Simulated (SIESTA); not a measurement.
## WO2 under changes of volume

One of the cells (11.122 Å³/atom); the others are scaled copies at fixed shape and fractional positions:

```
CELL_PARAMETERS angstrom
4.89219 0.00000 0.00000
0.00000 4.89219 0.00000
0.00000 0.00000 2.78834
ATOMIC_POSITIONS crystal
W 0.50000 0.50000 0.50000
W 0.00000 0.00000 0.00000
O 0.80000 0.20000 0.50000
O 0.70000 0.70000 0.00000
O 0.20000 0.80000 0.50000
O 0.30000 0.30000 0.00000
```

* Program: SIESTA 5.4.2
* Functional: PBE
* Potentials or basis: PseudoDojo 0.4 standard (PBE files)
* Basis: DZP (energy shift 0.003 Ry; two zetas on semicore shells)
* Grid cutoff: 800 Ry
* Energy shift: 0.003 Ry
* k mesh: 6 × 6 × 10
* Occupations: fermi-dirac, width 0.05 eV
* Spin: no spin polarisation

```csv
volume (Å³/atom),energy over the lowest point (meV/atom),pressure (GPa),largest force (eV/Å)
10.250,253.89,57.3,5.304
10.468,182.90,47.3,4.885
10.686,?,?,?
11.122,43.28,22.5,3.779
11.341,17.33,15.8,3.457
11.559,0.00,9.8,3.156
```

Task: What does the run at 10.686 Å³/atom give?

Result: Energy over the lowest point 124.97 meV/atom; pressure 38.1 GPa; largest force 4.492 eV/Å.

Worked out: A Birch-Murnaghan fit of order 3 (a polynomial in V^(-2/3)) to the other rows has no minimum within the range. It gives 124.97 meV/atom at 10.686 Å³/atom, against the run's 124.97, and -dE/dV = 38.1 GPa, against 38.1.

Energies are extrapolated to zero smearing.

Caveats: short orbitals over semicore shells can move pressures by several GPa; the basis of atomic orbitals isn't converged, which shifts pressures, moduli and gaps; forces of over 1 eV/Å show positions far from the minimum, so gaps and moduli don't describe the material at rest.

Time and hardware: 6 timed runs behind this (PBE single point; inputs of 6 atoms) took 87 s to 1.7 min of wall time each (median 93 s), on one thread of Arm Neoverse V2. Launch command of the longest: `siesta < WO2.fdf > WO2.out 2>&1`. The hosts were shared, so the times are rough.
